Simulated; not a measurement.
# ZnCdS2: candidate structures, part 2 of 2

Which of 2 starting structures gives the lowest energy for ZnCdS2? Each is relaxed alike.

DFT PBE, scalar-relativistic, plane waves, PAW. Earlier steps stand in the parts before.

## (7) Probe: one point at the start (candidate B)

File input.yaml:

```yaml
crystal:
  lattice:
    - [4.0108016349, 0.0, 0.0]
    - [-2.0054008175, 3.4734561054, 0.0]
    - [0.0, 0.0, 6.630601]
  atoms:
    - { symbol: Zn, position: [0.0, 0.0, 0.999764] }
    - { symbol: Cd, position: [0.33333333, 0.66666667, 0.505625] }
    - { symbol: S, position: [0.33333333, 0.66666667, 0.892013] }
    - { symbol: S, position: [0.0, 0.0, 0.354598] }
basis:
  ecutwfc: 420
kpoints:
  mp_grid: { grid: [6, 6, 4] }
hamiltonian:
  xc: pbe
scf:
  occupations: { method: gaussian, width: 0.1 }
  lower_state_search: "off"
output:
  forces: true
  stress: true
  eigenvalues: true
```

Started as:

```sh
> dft run input.yaml --threads 1 --pin off --max-ram 2560MiB --backend cpu --events-out ev --progress --plain --runs-dir out
```

Standard output, cut to the lines that bear on the results:

```text
Warning: RAYON_NUM_THREADS=1 ignored (pool sized by the plan → 1); use --threads N
[...]
Pseudopotentials: kind: paw
Pseudopotential: Zn, paw, valence charge 12, recommended cutoff 420 eV (normal), Zn.paw
Pseudopotential: Cd, paw, valence charge 20, recommended cutoff 420 eV (normal), Cd.paw
Pseudopotential: S, paw, valence charge 6, recommended cutoff 420 eV (normal), S.paw
Functional definition: PBE
[...]
Crystal: 4 atoms, lattice volume = 92.373 Å³
Basis set: ecut = 420 eV, 1799 PW (Γ), exchange–correlation on 54×54×90 points (8 copies of the dense FFT grid, shifted against one another)
Bands: 27, of which v1, the nominal top of the filled ones, is band 22 counted from 1 (21 counted from 0)
Symmetry: 6 space group operations
Space group: P3m1 (ITA 156), of the structure as read, at distance tolerance 4.5e-5 Å
k-points: 24 of 144 (time reversal used)
[...]
SCF iter   1: F=—  HF=-13380.430606 eV  |F-HF|=—  |Δ(HF+E_count)|=         —  Δρ=6.43e-4  dr2=8.12e-4  ethr=1.77e-3  ⟨swp⟩=5.3  Hψ=2620  notcnv=0
[...]
SCF iter   7: F=-13380.431800 eV  HF=-13380.431800 eV  |F-HF|=3.92e-8  |Δ(HF+E_count)|=   3.42e-7  Δρ=6.05e-6  dr2=3.75e-8  ethr=2.27e-10  ⟨swp⟩=5.6  Hψ=2691  notcnv=0
[...]
SCF converged after 7 iterations
Free energy (F): -13380.431800 eV
[...]
E sigma→0 (E₀):  -13380.431800 eV
Fermi energy:    6.674275 eV
[...]
--- Forces (eV/Å), atoms counted from 1 ---
  atom   1  Zn     0.00000000     0.00000000     0.00852168
  atom   2  Cd    -0.00000000     0.00000000     0.00496034
  atom   3  S     -0.00000000     0.00000000    -0.03344106
  atom   4  S      0.00000000    -0.00000000     0.01994901
[...]
--- Stress (GPa, compression-positive) ---
       -0.183800       0.000000       0.000000
        0.000000      -0.183800      -0.000000
        0.000000       0.000000      -0.244018
  P = ⅓ Tr σ = -0.2039 GPa (-2.039 kbar)
--- Band table (eV; the first three rows and the last of 24) ---
[... band rows left out ...]
[...]
```

It took 5.7 s on 1 thread of Arm Neoverse V1, shared host; peak memory 0.33 GiB.

The probe gives pressure -0.2 GPa, largest force 0.03 eV/Å, gap on this mesh 1.31 eV. By this gap the next run takes a mesh of 12×12×4 and a smearing of 0.02 eV.

## (8) The relaxation (candidate B)

Edit input.yaml of step 7 so:

```diff
@@ -13,3 +13,3 @@
 kpoints:
-  mp_grid: { grid: [6, 6, 4] }
+  mp_grid: { grid: [12, 12, 4] }
 hamiltonian:
@@ -17,4 +17,3 @@
 scf:
-  occupations: { method: gaussian, width: 0.1 }
-  lower_state_search: "off"
+  occupations: { method: gaussian, width: 0.02 }
 output:
@@ -23 +22,6 @@
   eigenvalues: true
+relax:
+  adjacent_minimum: "off"
+  f_tol: 0.01
+  max_steps: 80
+  cell: { stress_tol: 0.05 }
```

Started as:

```sh
> dft run input.yaml --threads 1 --pin off --max-ram 2560MiB --backend cpu --events-out ev --progress --plain --runs-dir out
```

Standard output, cut to the lines that bear on the results:

```text
Warning: RAYON_NUM_THREADS=1 ignored (pool sized by the plan → 1); use --threads N
[...]
[... 5 set-up lines as earlier in the session ...]
[...]
Crystal: 4 atoms, lattice volume = 92.373 Å³
Basis set: ecut = 420 eV, 1799 PW (Γ), exchange–correlation on 54×54×90 points (8 copies of the dense FFT grid, shifted against one another)
Bands: 27, of which v1, the nominal top of the filled ones, is band 22 counted from 1 (21 counted from 0)
[... 2 set-up lines as earlier in the session ...]
k-points: 69 of 576 (time reversal used)
[...]
       -0.000000      -0.000768       0.000000
        0.000000       0.000000      -0.004093
  P = ⅓ Tr σ = -0.0019 GPa (-0.019 kbar)
--- Band table (eV; the first three rows and the last of 69) ---
[... band rows left out ...]
[...]
--- Relaxed structure (3 steps of the walk, 3 accepted, 1 SCFs on fresh bases) ---
  F+E_penalty+E_count = -13380.43459348 eV   max|allowed force component| = 2.632e-3 eV/Å   (the final SCF, on the basis selected at the relaxed cell)
  cell:  # Å, volume = 92.0660 Å³
    - [4.006147640592978, 2.8834009065759566e-11, 2.506231166158978e-33]
    - [-2.00307382032146, 3.469425628050193, -1.35177284935196e-33]
    - [4.143266206905663e-33, -1.8833028213207558e-34, 6.623915514846346]
  atoms:
    - { symbol: Zn, position: [-1.8503717008154225e-17, -9.251858607474689e-18, 0.9998916279757346] }
    - { symbol: Cd, position: [0.3333333333333333, 0.6666666666666665, 0.5057090496704891] }
    - { symbol: S, position: [0.3333333333333333, 0.6666666666666665, 0.8915453780444169] }
    - { symbol: S, position: [-1.8503717008154225e-17, -9.251858607474689e-18, 0.35485394430935907] }
```

It took 76 s on 1 thread of Arm Neoverse V1, shared host; peak memory 0.43 GiB.

The steps of the relaxation:

```
step  E - E(step 1) (eV/cell)  largest force component (eV/Å)  pressure (GPa)  volume (Å³)
   1                   0.0000                          0.0326           -0.21        92.37
   2                  -0.0003                          0.0131           -0.01        92.09
   3                  -0.0004                          0.0026            0.00        92.07
   4                  -0.0003                          0.0026            0.00        92.07
```

Step 1 is the start. Step 4 repeats the geometry before it on a plane-wave basis chosen anew for that cell, so its energy need not be comparable with the rows above.

|  | before | after | change |
| --- | --- | --- | --- |
| a (Å) | 4.011 | 4.006 | -0.1 % |
| b (Å) | 4.011 | 4.006 | -0.1 % |
| c (Å) | 6.631 | 6.624 | -0.1 % |
| volume (Å³/atom) | 23.09 | 23.02 | -0.3 % |
| shortest distance (Å) | 2.353 | 2.351 | -0.1 % |
| space group (0.01 Å) | P3m1 | P3m1 | same |

The run keeps the 6 symmetry operations of the start, so it could not have lowered the symmetry.

## (9) Changing settings: basis.precision f64, occupations.method tetrahedron, eigensolver.kind davidson, width left out

File input.yaml:

```yaml
crystal:
  lattice:
    - [4.0061476406, 0.0, 0.0]
    - [-2.0030738203, 3.4694256281, 0.0]
    - [0.0, 0.0, 6.6239155148]
  atoms:
    - { symbol: Zn, position: [0.0, 0.0, 0.999891628] }
    - { symbol: Cd, position: [0.3333333333, 0.6666666667, 0.5057090497] }
    - { symbol: S, position: [0.3333333333, 0.6666666667, 0.891545378] }
    - { symbol: S, position: [0.0, 0.0, 0.3548539443] }
basis:
  ecutwfc: 420
  precision: f64
kpoints:
  mp_grid: { grid: [12, 12, 4] }
hamiltonian:
  xc: pbe
scf:
  occupations: { method: tetrahedron }
  eigensolver: { kind: davidson }
output:
  forces: true
  eigenvalues: true
  stress: true
```

Started as:

```sh
> dft run input.yaml --threads 1 --pin off --max-ram 2560MiB --backend cpu --events-out ev --progress --plain --runs-dir out
```

Standard output:

```text
Warning: output.forces, output.stress, relax.cell or npt_langevin: where a Kohn–Sham band that disperses or a degenerate level is filled in part under the method tetrahedron, the forces or the stress that this run publishes need not agree with its energy (scf.occupations.method in the input reference, under Limitations); prefer a smearing scheme for the forces or the stress
Warning: RAYON_NUM_THREADS=1 ignored (pool sized by the plan → 1); use --threads N
[... 10 set-up lines as earlier in the session ...]
davidson cushion auto → on  (no smearing: the cushion is to keep the highest requested band from converging to the state above it; pin scf.eigensolver.cushion to override)
Crystal: 4 atoms, lattice volume = 92.066 Å³
Basis set: ecut = 420 eV, 1799 PW (Γ), exchange–correlation on 54×54×90 points (8 copies of the dense FFT grid, shifted against one another)
Bands: 27, of which v1, the nominal top of the filled ones, is band 22 counted from 1 (21 counted from 0)
[... 2 set-up lines as earlier in the session ...]
k-points: 69 of 576 (time reversal used)
[... 10 set-up lines as earlier in the session ...]
SCF iter   1: F=—  HF=-13380.432850 eV  |F-HF|=—  |Δ(HF+E_count)|=         —  Δρ=6.21e-4  dr2=7.97e-4  ethr=1.77e-3  ⟨swp⟩=9.6  Hψ=9429  notcnv=0
preconditioner: auto → Resta (q_TF=auto, 2.412 Å⁻¹)  ε∞=5.5  [insulator: Δε(μ)=1.303 eV  Ē_g=10.984 eV  n_scr=22 (ndim 8)  ℏωp=23.2 eV  f_vac=0.087  ε∞_Penn≈5.5]
SCF iter   2: F=—  HF=-13380.434535 eV  |F-HF|=—  |Δ(HF+E_count)|=   1.69e-3  Δρ=4.06e-4  dr2=3.46e-4  ethr=1.81e-6  ⟨swp⟩=5.1  Hψ=7469  notcnv=0  defer=2
SCF iter   3: F=—  HF=-13380.434580 eV  |F-HF|=—  |Δ(HF+E_count)|=   4.47e-5  Δρ=2.81e-4  dr2=7.81e-5  ethr=7.86e-7  ⟨swp⟩=3.4  Hψ=5385  notcnv=0
SCF iter   4: F=—  HF=-13380.434596 eV  |F-HF|=—  |Δ(HF+E_count)|=   1.63e-5  Δρ=1.32e-4  dr2=2.46e-5  ethr=1.78e-7  ⟨swp⟩=4.0  Hψ=5169  notcnv=0
SCF iter   5: F=—  HF=-13380.434594 eV  |F-HF|=—  |Δ(HF+E_count)|=   1.96e-6  Δρ=8.03e-5  dr2=6.75e-6  ethr=5.58e-8  ⟨swp⟩=3.7  Hψ=5283  notcnv=0
iter 6 solved again at ethr=1.12e-9 eV; its pass at ethr=1.54e-8 eV (dr2=4.92e-7 eV) is discarded
SCF iter   6: F=—  HF=-13380.434593 eV  |F-HF|=—  |Δ(HF+E_count)|=   1.21e-6  Δρ=2.07e-5  dr2=4.96e-7  ethr=1.12e-9  ⟨swp⟩=2.4  Hψ=9794  notcnv=0
SCF iter   7: F=-13380.434593 eV  HF=-13380.434593 eV  |F-HF|=4.68e-8  |Δ(HF+E_count)|=   3.62e-7  Δρ=6.55e-6  dr2=4.41e-8  ethr=1.12e-9  ⟨swp⟩=3.5  Hψ=5075  notcnv=0
SCF 1 converged in 7 iterations: F = -13380.434593 eV  dr2 = 4.41e-8
  Residual-converged pass: ⟨swp⟩=3.0  Hψ=4927  notcnv=0  max |occ|·‖R‖ = 5.5e-6 eV (tolerance 6.7e-6 eV)  dr2=4.45e-8  dr2_onsite=2.96e-9  max |Δocc| = 0.0e0
SCF converged after 7 iterations
Stability not checked: this state was not tested for a lower state beside it, because cold or Methfessel-Paxton smearing, or corrected tetrahedra, fill the levels in a way that the test cannot read (fill_not_monotonic; see scf.lower_state_search)
Free energy (F): -13380.434593 eV
Harris-Foulkes:  -13380.434593 eV  (|F-HF|=4.68e-8)
Internal energy: -13380.434593 eV  (E = F + TS)
E sigma→0 (E₀):  -13380.434593 eV
Fermi energy:    6.058443 eV
--- Per-component energies (eV) ---
  E_band       = -518.041318
  E_kinetic    = 848.473315
  E_local      = -6218.497108  (includes V_loc(G=0)·N_el)
  E_nonlocal   = 705.687355
  E_hartree    = 2771.508437
  E_xc         = -507.270049
  E_vxc        = -447.299293  (∫ρ·V_xc dr)
  E_paw        = -7113.291739  (= ΣΔE_a)
  E_vpaw       = -949.414738  (= ΣTr[D̂ρ^β])
  E_aug_tail   = -0.000344  (compensation charges beyond the density's cutoff)
  E_ewald      = -3867.044460
  E_smearing   = -0.000000  (= −TS)
  E_closure    = -0.000000  (closes the sum)
  Σ components = -13380.434593   (vs F -13380.434593, Δ=0.00e0)
--- Forces (eV/Å), atoms counted from 1 ---
  atom   1  Zn     0.00000000    -0.00000000     0.00181613
  atom   2  Cd     0.00000000     0.00000000     0.00150962
  atom   3  S      0.00000000     0.00000000    -0.00067503
  atom   4  S      0.00000000    -0.00000000    -0.00263442
  max |Σ_I F_I| component: 1.63e-5 eV/Å
--- Stress (GPa, compression-positive) ---
       -0.000756      -0.000000      -0.000000
        0.000000      -0.000756       0.000000
       -0.000000      -0.000000      -0.004045
  P = ⅓ Tr σ = -0.0019 GPa (-0.019 kbar)
--- Band table (eV; the first three rows and the last of 69) ---
  k-point 0: bands = ["-95.2562", "-56.3318", "-56.3318", "-56.3224", "-6.5459", "-5.8807", "-1.5962", "-1.5962", "-1.3641", "-1.2037", "-1.2037", "-0.1131", "-0.1131", "0.1792", "0.2106", "0.2106", "1.3105", "5.1355", "5.1355", "5.8371", "6.0584", "6.0584", "7.3814", "8.9727", "12.3050", "12.3050", "12.4525"]
  k-point 1: bands = ["-95.2562", "-56.3318", "-56.3318", "-56.3224", "-6.4728", "-5.9636", "-1.5965", "-1.5965", "-1.4412", "-1.2049", "-1.2049", "-0.1125", "-0.1125", "-0.0037", "0.2103", "0.2103", "1.9836", "4.8176", "5.2204", "5.2204", "5.9572", "5.9572", "8.2291", "9.0985", "11.9752", "12.3667", "12.3667"]
  k-point 2: bands = ["-95.2562", "-56.3318", "-56.3318", "-56.3224", "-6.3610", "-6.0853", "-1.5967", "-1.5967", "-1.5134", "-1.2061", "-1.2061", "-0.1120", "-0.1120", "-0.1050", "0.2101", "0.2101", "3.2391", "3.4006", "5.3376", "5.3376", "5.8238", "5.8238", "8.7354", "9.3873", "11.5609", "12.4699", "12.4699"]
  k-point 68: bands = ["-95.2562", "-56.3324", "-56.3323", "-56.3223", "-5.7830", "-5.7477", "-1.4903", "-1.2917", "-1.2887", "-1.2191", "-0.8605", "0.0046", "0.1113", "0.1563", "0.1942", "0.4347", "1.5357", "2.0648", "3.2055", "3.7076", "4.7178", "4.8691", "10.1808", "10.4190", "11.7990", "12.3035", "12.4632"]
```

Run time: 29 s. Hardware: 1 thread of Arm Neoverse V1, shared host; peak memory 0.37 GiB.

```csv
run,ending,energy change,pressure (GPa),gap (eV),force (eV/Å),cycles,time
step 8,converged,0,0.0,1.32,0.00,-,76 s
variant,converged,0.0 meV/atom (σ→0),0.0,1.32,0.00,7,29 s
```

The changed input (arithmetic precision, smearing and solver) leaves the energy the same to the digits printed.

## (10) Ranking

The summary covers parts 1 to 2.

Formation energies count from the elements, computed with the same settings in runs not shown here.

| candidate | start | space group at the end | atoms | volume (Å³/atom) | energy above the lowest (meV/atom) | gap on the mesh (eV) | formation energy (eV/atom) |
| --- | --- | --- | --- | --- | --- | --- | --- |
| A | structure listed in a database for this formula (P-4m2, No. 115) | P-4m2 | 4 | 22.93 | 0.0 | 1.37 | -0.724 |
| B | structure listed in a database for this formula (P3m1, No. 156) | P3m1 | 4 | 23.02 | 15.4 | 1.32 | -0.708 |

**Reading.** The lowest is A, in P-4m2; B follows 15 meV/atom higher. Other structures, not tried here, may lie lower. With -0.72 eV/atom the lowest lies under the elements, which doesn't yet make it stable against other compounds of them.

The gaps are Kohn-Sham values of a semilocal functional, not quasiparticle or optical gaps. Such gaps usually fall short of the measured ones.
